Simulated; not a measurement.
**SrFeO3: enthalpy against pressure**

SrFeO3, Pm-3m, a = 3.916 Å. The structure is a Materials Project entry; whether it is the stable form wasn't checked. The program: PBE+U, PAW, 420 eV, Γ-centred 10×10×10 mesh on 5 atoms, Gaussian smearing 0.10 eV; U_eff Fe 5.30 eV; collinear spin, largest moment 3.6 μB. Cell and atoms are relaxed at each pressure, and no other structure is tried, so the rows at high pressure may lie past a change of phase. y is the enthalpy over the state at zero pressure; there V0 = 12.007 Å³/atom. The pressures are the targets, met within 0.06 GPa.

| P (GPa) | y (eV/atom) |
| --- | --- |
| -3.0 | -0.2275 |
| 0.0 | 0.0000 |
| 3.0 | 0.2225 |
| 8.0 | 0.5832 |
| 15.0 | 1.0694 |
| 30.0 | ? |
| 60.0 | 3.8806 |

**Question.** Fit y = c1 P + c2 P² + c3 P³ to the other rows, say what c1 and c2 mean, and predict the missing value.

**Answer.** Least squares on the rows shown. y = 0.074969 P − 0.00026986 P² + 1.6386×10⁻⁶ P³. Since dH/dP = V, c1 is V0: 0.074969 eV/GPa × 160.2 = 12.010 Å³ against 12.007; c2 = −V0/(2B0) gives B0 = 139 GPa, where a Birch–Murnaghan fit to the volumes of the same runs (not shown) gives 133 GPa: a cubic over this range folds the higher terms into c2. Above P = −c2/(3 c3) = 55 GPa the cubic's slope, the volume, would rise with pressure, so the form fails there. At P = 30.0 the fit asked for gives 2.0504 eV/atom. The run gave 2.0575 eV/atom, so the fit is 0.0071 eV/atom too low, 0.17 % of the span of the series, against an rms of 0.00008 eV/atom on the fitted rows. With a term in P⁴ added, a fit to the same known rows predicts 2.0535 eV/atom, which recovers part of the miss; the known rows don't hold the rest.

The state reached may not be the lowest one. The cell holds one magnetic atom, so it can only be ferromagnetic; an antiferromagnetic order may lie lower.

Symmetry holds off the tilts and polar distortions that many cubic perovskites undergo.

Cost: 7 runs of about 7.6 core-minutes in all, on Arm Neoverse V1 (shared hosts).